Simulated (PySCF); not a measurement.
**AlP under changes of volume**

One of the cells (20.246 Å³/atom); the others are scaled copies at fixed shape and fractional positions:

```
P Al
1.0
     0.00000    2.72550    2.72550
     2.72550    0.00000    2.72550
     2.72550    2.72550    0.00000
P Al
1 1
Direct
  0.75000 0.75000 0.75000
  0.00000 0.00000 0.00000
```

```yaml
Program: PySCF 2.14.0
Functional: PBEsol
Potentials_or_basis: DZVP-MOLOPT-SR/GTH-PBE (potentials made for PBE)
k_mesh: 8 × 8 × 8
Occupations: fermi-dirac, width 0.05 eV
Spin: no spin polarisation
```

```csv
volume (Å³/atom),energy over the lowest point (meV/atom),gap on the mesh (eV)
19.031,?,?
19.436,25.17,1.35
19.841,11.73,1.39
20.246,3.50,1.44
20.651,0.00,1.48
21.056,0.78,1.51
21.461,5.44,1.55
```

Question: What does the run at 19.031 Å³/atom give?

Answer: Energy over the lowest point 44.36 meV/atom; gap on the mesh 1.30 eV.

Worked out: A Birch-Murnaghan fit of order 3 (a polynomial in V^(-2/3)) to the other rows has its minimum at 20.77 Å³/atom with B0 = V·E''(V) = 84 GPa and B' = 4.0. It gives 44.38 meV/atom at 19.031 Å³/atom, against the run's 44.36. A straight line through the other rows of the gap, of slope 2.02 eV per unit of ln V, extrapolates to 1.31 eV, against the run's 1.30.

Energies are extrapolated to zero smearing.

Caveats: the potentials were made for another functional, which shifts forces and pressure; the basis of atomic orbitals isn't converged, which shifts pressures, moduli and gaps.

A mesh can miss the band edges.

Time and hardware: 7 timed runs behind this (inputs of 2 atoms) took 2.5 to 2.9 min of wall time each (median 2.6 min), on 2 threads of Intel Xeon at 2.5 GHz (Skylake/Cascade Lake). The hosts were shared with other jobs, which can slow a run.
